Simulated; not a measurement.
A plane-wave DFT run (scalar-relativistic PAW potentials unless the input names others): input and command.

```yaml
crystal:
  lattice:
    - [2.03, -2.03, 0.0]
    - [2.03, 0.0, -2.03]
    - [8.5530127019, 8.5530127019, 8.5530127019]
  atoms:
    - { symbol: Ti, position: [0.6666666667, 0.6666666667, 0.0790986003] }
    - { symbol: Ti, position: [0.0, 0.0, 0.8702428325] }
    - { symbol: Ti, position: [0.3333333333, 0.3333333333, 0.2373274468] }
    - { symbol: Ti, position: [0.6666666667, 0.6666666667, 0.5537851396] }
    - { symbol: Ti, position: [0.0, 0.0, 0.3955562932] }
    - { symbol: Ti, position: [0.3333333333, 0.3333333333, 0.7120139861] }
basis:
  ecutwfc: 420
kpoints:
  mp_grid: { grid: [19, 19, 4] }
hamiltonian:
  xc: pbesol
scf:
  occupations: { method: fermi_dirac, width: 0.3 }
  n_extra_bands: 0
  max_iter: 100
output:
  forces: true
  eigenvalues: true
  stress: true
```

```bash
dft run input.yaml --threads 2 --pin off --max-ram 5120MiB --backend cpu --events-out ev --progress --plain --runs-dir out
```

Question: What is wrong with this input?

Answer: The program refuses it, because of too few bands (scf.n_extra_bands: not typed → 0). Also changed, but not at fault: scf.occupations: {"method": "gaussian", "width": 0.15} → {"method": "fermi_dirac", "width": 0.3}. With the sound run's settings it is accepted.

Abridged log:
```
Error: inconsistent input (scf.n_extra_bands, scf.occupations.method): n_bands = 36 leaves no empty band above the 36 bands per channel that the deck's 72 electrons occupy, and the occupations search for the Fermi level (a smearing at a finite width, or tetrahedra): a level found among occupied bands alone can fill a metal as an insulator; raise scf.n_extra_bands until at least 37 bands are solved (omitted, it auto-derives to 51) (see scf.n_extra_bands in the input reference)
```